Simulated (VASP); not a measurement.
MgCu2:

```
Mg Cu
1.0
     0.00000    3.52990    3.52990
     3.52990    0.00000    3.52990
     3.52990    3.52990    0.00000
Mg Cu
2 4
Direct
  0.50000 0.50000 0.50000
  0.75000 0.75000 0.75000
  0.12500 0.12500 0.12500
  0.62500 0.12500 0.12500
  0.12500 0.12500 0.62500
  0.12500 0.62500 0.12500
```

```yaml
Program: VASP 6.6.1
Task: relaxation of cell and atoms
Functional: PBEsol
Potentials_or_basis: VASP PAW PBE potentials, release 64 (Mg, Cu)
Cutoff: 600 eV
k_mesh: 10 × 10 × 10
Occupations: gaussian, width 0.1 eV
Spin: no spin polarisation
```

At the start: pressure -4.6 GPa; volume 14.66 Å³/atom.

Question: Where does the relaxation end?

Answer: Over 3 steps the energy falls by 10.6 meV/atom and the volume is 13.95 Å³/atom (-4.8 %); space group Fd-3m (No. 227, to 0.05 Å).

Step by step:
| step | energy change (eV) | largest force (eV/Å) | pressure (GPa) | volume (Å³) |
| --- | --- | --- | --- | --- |
| 1 | 0.0000 | 0.0000 | -4.58 | 87.97 |
| 2 | -0.0599 | 0.0000 | 1.23 | 82.74 |
| 3 | -0.0637 | 0.0000 | 0.02 | 83.70 |

Final structure:
```cif
data_structure
_symmetry_space_group_name_H-M 'P 1'
_symmetry_Int_Tables_number 1
_cell_length_a 4.9100
_cell_length_b 4.9100
_cell_length_c 4.9100
_cell_angle_alpha 60.000
_cell_angle_beta 60.000
_cell_angle_gamma 60.000
_cell_volume 83.70
loop_
_atom_site_label
_atom_site_type_symbol
_atom_site_fract_x
_atom_site_fract_y
_atom_site_fract_z
_atom_site_occupancy
Mg1 Mg 0.50000 0.50000 0.50000 1
Mg2 Mg 0.75000 0.75000 0.75000 1
Cu1 Cu 0.12500 0.12500 0.12500 1
Cu2 Cu 0.62500 0.12500 0.12500 1
Cu3 Cu 0.12500 0.12500 0.62500 1
Cu4 Cu 0.12500 0.62500 0.12500 1
```

Caveat: the PAW data sets were made with another functional, which shifts forces and pressure a little.

The PBEsol cell relaxation behind this (6 atoms in its input) took 2.6 min of wall time on one MPI rank of Intel Xeon 6975P-C (Granite Rapids). The command was `mpirun -np 1 vasp_std > vasp.out`. The host was shared, so the time is rough.
